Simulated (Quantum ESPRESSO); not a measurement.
HfOs under changes of volume

One of the cells (16.990 Å³/atom); the others are scaled copies at fixed shape and fractional positions:

```xyz
2
Lattice="3.2390 0.0000 0.0000 0.0000 3.2390 0.0000 0.0000 0.0000 3.2390" Properties=species:S:1:pos:R:3 pbc="T T T"
Os    1.6195    1.6195    1.6195
Hf    0.0000    0.0000    0.0000
```

```yaml
Program: Quantum ESPRESSO 7.5
Functional: PBE
Potentials_or_basis: SSSP 1.3 efficiency PBE
Cutoff: 816 eV
Density_cutoff: 5987 eV
k_mesh: 8 × 8 × 8
Occupations: fermi-dirac, width 0.05 eV
Spin: no spin polarisation
```

```csv
volume (Å³/atom),energy over the lowest point (meV/atom),pressure (GPa)
15.971,84.26,21.2
16.311,45.57,15.1
16.651,19.27,9.5
16.990,?,?
17.330,0.00,-0.3
17.670,4.88,-4.4
18.010,18.10,-8.1
```

Task: What does the run at 16.990 Å³/atom give?

Result: Energy over the lowest point 4.43 meV/atom; pressure 4.3 GPa.

Worked out: A Birch-Murnaghan fit of order 3 (a polynomial in V^(-2/3)) to the other rows has its minimum at 17.32 Å³/atom with B0 = V·E''(V) = 225 GPa and B' = 4.0. It gives 4.54 meV/atom at 16.990 Å³/atom, against the run's 4.43, and -dE/dV = 4.5 GPa, against 4.3.

Energies are extrapolated to zero smearing.

Cost: 7 timed runs behind this (PBE single point; inputs of 2 atoms) took 26 to 30 s of wall time each (median 29 s), on one thread of Arm Neoverse V2. Launch command: `OMP_NUM_THREADS=1 pw.x -in pw.in > pw.out`. The hosts were shared, so the times are rough.
